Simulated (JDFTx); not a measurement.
The system is CuI (Marshite).

```
I Cu
1.0
     0.00000    3.03150    3.03150
     3.03150    0.00000    3.03150
     3.03150    3.03150    0.00000
I Cu
1 1
Direct
  0.00000 0.00000 0.00000
  0.75000 0.75000 0.75000
```

Base run:

```yaml
Program: JDFTx 1.7.0 (patched build)
Functional: PBE
Potentials_or_basis: PseudoDojo-SR-PBE-0.5-standard
Cutoff: 1252 eV
Density_cutoff: 10014 eV
k_mesh: 8 × 8 × 8
Occupations: fermi-dirac, width 0.05 eV
Spin: no spin polarisation
```

Its results: band gap on the k mesh 1.09 eV, direct.

Problem. After a change of settings the same cell gave: band gap on the k mesh 0.91 eV, direct. Which change was it?
A. potentials or basis from PseudoDojo-SR-PBE-0.5-standard to PseudoDojo-SR-PBE-0.5-standard with smoothed tails; k mesh from 8 × 8 × 8 to 5 × 5 × 5
B. functional from PBE to LDA; potentials or basis from PseudoDojo-SR-PBE-0.5-standard to PseudoDojo-SR-LDA-0.4.1-standard; cutoff from 1252 eV to 1143 eV; density cutoff from 10014 eV to 9143 eV
C. potentials or basis from PseudoDojo-SR-PBE-0.5-standard to PseudoDojo-SR-PBE-0.5-standard with smoothed tails

Solution. B.

Caveats: spin-orbit coupling is left out, which moves the levels of the heavy elements.

Not every run made on this cell is shown here.

Time and hardware: 6 timed runs behind this (inputs of 2 atoms) took 66 s to 4.4 min of wall time each (median 2 min), on one thread of various Arm Neoverse and Intel Xeon processors. For example: LDA single point, 2.6 min; PBE single point (3 runs), 75 s to 4.4 min each. This isn't a like-for-like benchmark. The hosts were shared, so the times are rough.
